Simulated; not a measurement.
Ge: the effect of functional

Ge:

```
Ge
1.0
     4.05019    0.00000    0.00000
    -2.02510    3.50757    0.00000
     0.00000    0.00000    6.68622
Ge
4
Direct
  0.33333 0.66667 0.93710
  0.66667 0.33333 0.43710
  0.33333 0.66667 0.56290
  0.66667 0.33333 0.06290
```

This isn't the form of Ge at room conditions, which is diamond.

The cell isn't the ideal one: volume scaled by 1.04.

Alike in all runs:

| Property | Result |
| --- | --- |
| Program | unnamed code |
| Task | single point |
| Potentials or basis | all-electron LAPW, scalar-relativistic |
| Basis error allowed | 0.002 eV/atom |
| k mesh | 8 × 8 × 4 |
| Occupations | fermi-dirac, width 0.05 eV |
| Spin | no spin polarisation |

```tsv
functional	cutoff	gap on the mesh (eV)	pressure (GPa)
LDA	282 eV (chosen from the basis error)	none	-4.1
PBEsol	281 eV (chosen from the basis error)	0.11	-2.4
r2SCAN	281 eV (chosen from the basis error)	?	?
```

Question: What does the run with functional r2SCAN give?

Answer: gap on the mesh none; pressure -2.5 GPa.

A k mesh can miss the band edges.

A gap of «none» marks a metal or a gap under the smearing width.

Wall-clock times with 4 atoms in the input: PBEsol single point, 18 s on 2 threads of Arm Neoverse V1; r2SCAN single point, 19 s on 2 threads of Arm Neoverse V2; LDA single point, 19 s on 2 threads of Arm Neoverse V2. Each time covers all that its run computed. The hosts were shared, and the program was a development build.
